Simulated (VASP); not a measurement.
Input of a VASP 6.6.1 run:

File INCAR:

```
PREC     = Accurate       # precision mode
ENCUT    = 600            # plane-wave cutoff, eV
EDIFF    = 1E-6           # SCF threshold, eV
ISMEAR   = -1             # smearing method
SIGMA    = 0.05           # smearing width, eV
LREAL    = F              # projectors in reciprocal space
LASPH    = T              # aspherical terms in the spheres
NELM     = 80             # most SCF steps
ALGO     = Fast           # electronic algorithm
ISIF     = 3              # what is computed and relaxed
LWAVE    = F              # write WAVECAR
LCHARG   = F              # write CHGCAR
GGA      = PE             # functional
IVDW     = 13             # dispersion correction
IBRION   = 2              # ionic algorithm
NSW      = 60             # ionic steps
EDIFFG   = -0.01          # ionic threshold
```

File KPOINTS:

```
regular mesh
0
Gamma
  10 10 10
```

The input POSCAR:

```
Zr
1.0
   -1.8100000000      1.8100000000      1.8100000000
    1.8100000000     -1.8100000000      1.8100000000
    1.8100000000      1.8100000000     -1.8100000000
Zr
1
Direct
    0.0000000000      0.0000000000      0.0000000000
```

Potentials or basis: VASP PAW PBE potentials, release 64 (Zr_sv).

Launch:

```bash
$ cat potpaw_PBE.64/Zr_sv/POTCAR > POTCAR
$ mpirun -np 1 vasp_std > vasp.out
```

Question: What does it give for the band gap on the k mesh?

Answer: None (metal or under the smearing width).

Question: Predict the space group after relaxing (to 0.05 Å).

Answer: Im-3m (No. 229).

Step by step:
| step | energy change (eV) | largest force (eV/Å) | pressure (GPa) | volume (Å³) |
| --- | --- | --- | --- | --- |
| 1 | 0.0000 | 0.0000 | -4.67 | 23.72 |
| 2 | -0.0093 | 0.0000 | 4.14 | 21.42 |
| 3 | -0.0209 | 0.0000 | -0.03 | 22.36 |

Caveat: pairwise dispersion overbinds metals, which lowers pressure and volume.

The PBE+D4 cell relaxation behind this needed 69 s (wall time) on one MPI rank of Intel Xeon Platinum 8488C (Sapphire Rapids). The host was shared with other jobs, which can slow a run.
